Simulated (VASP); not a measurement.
The system is GaIr.

```
Ga Ir
1.0
     3.02850    0.00000    0.00000
     0.00000    3.02850    0.00000
     0.00000    0.00000    3.02850
Ga Ir
1 1
Direct
  0.00000 0.00000 0.00000
  0.50000 0.50000 0.50000
```

The cell comes from a database or a generator and needn't be the stable form of this composition.

Base run:

| Property | Result |
| --- | --- |
| Program | VASP 6.6.1 |
| Functional | LDA |
| Potentials or basis | VASP PAW LDA potentials, release 64 (Ga_d, Ir) |
| Cutoff | 520 eV |
| k mesh | 12 × 12 × 12 |
| Occupations | fermi-dirac, width 0.08 eV |
| Spin | no spin polarisation |

Its results: band gap on the k mesh none (metal or under the smearing width); pressure -5.9 GPa.

**Question.** The run is repeated on the same cell with these changes: functional from LDA to PBEsol; potentials or basis from VASP PAW LDA potentials, release 64 (Ga_d, Ir) to VASP PAW PBE potentials, release 64 (Ga_d, Ir). What comes out?

**Answer.** Band gap on the k mesh none (metal or under the smearing width); pressure -1.5 GPa.

Caveats: the PAW data sets were made with another functional, which shifts forces and pressure a little (some runs).

Wall-clock times with 2 atoms in the input: LDA single point, 15 s; PBEsol single point, 15 s. They ran on one MPI rank of Intel Xeon Platinum 8488C (Sapphire Rapids). Launch command: `mpirun -np 1 vasp_std > vasp.out`. The times give a sense of scale, and aren't a controlled comparison. The hosts were shared, so the times are rough.
